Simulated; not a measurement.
The system is P2W.

```
W P
1.0
     1.58245   -5.57995    0.00000
     1.58245    5.57995    0.00000
     0.00000    0.00000    4.97320
W P
2 4
Direct
  0.09314 0.90686 0.50000
  0.90686 0.09314 0.00000
  0.29800 0.70200 0.30030
  0.70200 0.29800 0.80030
  0.42990 0.57010 0.61670
  0.57010 0.42990 0.11670
```

Base run:

| Item | Value |
| --- | --- |
| Program | unnamed code |
| Functional | PBEsol |
| Potentials or basis | built-in PAW |
| Cutoff | 420 eV (not typed: the program's choice for these potentials) |
| k mesh | 9 × 9 × 6 |
| Occupations | fermi-dirac, width 0.05 eV |
| Spin | no spin polarisation |

Its results: band gap on the k mesh none (metal or under the smearing width); pressure -2.1 GPa; largest force 0.193 eV/Å.

The run is repeated on the same cell with these changes: hubbard terms from none to W d U = 6 eV; hubbard projectors from none to ortho-atomic (the default). What comes out?

Band gap on the k mesh none (metal or under the smearing width); pressure -0.8 GPa; largest force 0.521 eV/Å.

Caveats: the PAW data sets come from PBE, with cores solved anew for the run's functional, which leaves a small shift of forces and pressure; the density of states is complete only up to the lowest level of the last band computed; U without spin polarisation on a metal has little footing (some runs); the U is typed as a test and isn't derived for this compound (some runs).

Run times: of two timed runs behind this (inputs of 6 atoms), the shorter took 60 s of wall time and the longer 70 s, on 2 threads of Arm Neoverse V2. Launch command: `dft run input.yaml --threads 2 --pin off --max-ram 5632MiB --backend cpu --events-out ev --progress --plain --runs-dir out`. The hosts were shared with other jobs. The program was a development build.
